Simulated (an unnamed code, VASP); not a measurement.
This is a calculation of C3N4 for VASP 6.6.1.

The input INCAR:

```
PREC = Accurate
ENCUT = 520
EDIFF = 1E-7
ISMEAR = -1
SIGMA = 0.05
LREAL = False
LASPH = True
NELM = 100
ALGO = Normal
ISIF = 2
LWAVE = False
LCHARG = True
GGA = PE
LELF = True
LVHAR = True
NBANDS = 25
```

File KPOINTS:

```
Automatic mesh
0
Gamma
  8 8 8
```

File POSCAR:

```
C3N4
1.0
    3.4567650000      0.0000000000      0.0000000000
    0.0000000000      3.4567650000      0.0000000000
    0.0000000000      0.0000000000      3.4567650000
N C
4 3
Direct
    0.7453560000      0.2309270000      0.2370910000
    0.2341270000      0.7568740000      0.2488100000
    0.7413730000      0.7447590000      0.7648460000
    0.2508060000      0.2607350000      0.7521970000
   -0.0006850000      0.4882400000     -0.0038380000
    0.5016500000     -0.0078600000     -0.0013670000
    0.0043060000     -0.0005100000      0.5044980000
```

Potentials or basis: VASP PAW PBE potentials, release 64 (N, C).

The run is started by

```console
$ cat potpaw_PBE.64/N/POTCAR potpaw_PBE.64/C/POTCAR > POTCAR
$ mpirun -np 1 vasp_std > vasp.out
```

Q: Set up the same calculation for the unnamed code. Potentials there: unnamed-code PAW.

A: As run (the cutoff follows the program's own potentials):

Contents of input.yaml:

```yaml
crystal:
  lattice:
    - [3.456765, 0.0, 0.0]
    - [0.0, 3.456765, 0.0]
    - [0.0, 0.0, 3.456765]
  atoms:
    - { symbol: "N", position: [0.745356, 0.230927, 0.237091] }
    - { symbol: "N", position: [0.234127, 0.756874, 0.24881] }
    - { symbol: "N", position: [0.741373, 0.744759, 0.764846] }
    - { symbol: "N", position: [0.250806, 0.260735, 0.752197] }
    - { symbol: C, position: [-0.000685, 0.48824, -0.003838] }
    - { symbol: C, position: [0.50165, -0.00786, -0.001367] }
    - { symbol: C, position: [0.004306, -0.00051, 0.504498] }
hamiltonian:
  xc: pbe
  pseudopotentials: { kind: paw }
kpoints:
  mp_grid: { grid: [8, 8, 8] }
scf:
  occupations: { method: fermi_dirac, width: 0.05 }
output:
  forces: true
  stress: true
  eigenvalues: true
```

Potentials or basis: unnamed-code PAW.

Run with:

```bash
$ dft run input.yaml --threads 4 --pin off --max-ram 10240MiB --backend cpu --events-out ev --progress --plain --runs-dir out
```

Both were run:

|  | VASP | unnamed code | unnamed code less VASP |
| --- | --- | --- | --- |
| gap on the k mesh at the Fermi level (eV) | 2.15 | 2.16 | +0.015 |
| least direct gap on the mesh (eV) | 2.15 | 2.16 | +0.015 |
| pressure (GPa) | 1.2 | 0.5 | -0.68 |
| largest component of the traceless stress (GPa) | 4.31 | 4.21 | -0.105 |
| rms of the force components (eV/Å) | 1.105 | 1.097 | -0.0081 |

Atom by atom the forces differ by 0.013 eV/Å (rms over components).

Caveats: the pressure holds a Pulay correction of +1.3 GPa for the finite cutoff (unnamed code). A k mesh can miss the band edges.

Run times:

|  | VASP | unnamed code |
| --- | --- | --- |
| wall time | not given | 5.8 s |
| run on | 1 core | 4 threads |
| processor | AMD EPYC 9R45 (Zen 5) | Arm Neoverse V1 |
| launch command | `mpirun -np 1 vasp_std > vasp.out` | `dft run input.yaml --threads 4 --pin off --max-ram 10240MiB --backend cpu --events-out ev --progress --plain --runs-dir out` |

Each run was timed once on a shared host, so it is rough. A time includes anything else that the run computed. The unnamed code was a development build.
